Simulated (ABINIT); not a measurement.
TiPd:

```
Pd Ti
1.0
     3.18000    0.00000    0.00000
     0.00000    3.18000    0.00000
     0.00000    0.00000    3.18000
Pd Ti
1 1
Direct
  0.00000 0.00000 0.00000
  0.50000 0.50000 0.50000
```

Base run:

```yaml
Program: ABINIT 10.8.3 (patched build)
Functional: LDA
Potentials_or_basis: JTH PAW LDA v2.0
Cutoff: 626 eV
k_mesh: 8 × 8 × 8
Occupations: fermi-dirac, width 0.05 eV
Spin: no spin polarisation
```

Its results: band gap on the k mesh none (metal or under the smearing width); pressure -11.2 GPa.

**Question.** After a change of settings the same cell gave: band gap on the k mesh none (metal or under the smearing width); pressure -12.4 GPa. Which change was it?
A. k mesh from 8 × 8 × 8 to 3 × 3 × 3
B. k mesh from 8 × 8 × 8 to 10 × 10 × 10
C. functional from LDA to SOGGA; potentials or basis from JTH PAW LDA v2.0 to JTH PAW PBE v2.0
D. functional from LDA to PBE; potentials or basis from JTH PAW LDA v2.0 to SG15 NC PBE v1.2; cutoff from 626 eV to 1143 eV

**Answer.** A.

Caveats: some runs use coarse meshes.

Timing: 7 timed runs behind this (inputs of 2 atoms) needed 6.7 s to 2.2 min of wall time each (median 90 s), on one thread of Arm Neoverse V1. Of these: LDA single point (2 runs), 6.7 to 75 s each; PBE band structure, 2.1 min. This isn't a like-for-like benchmark. The hosts were shared with other jobs, which can slow a run.
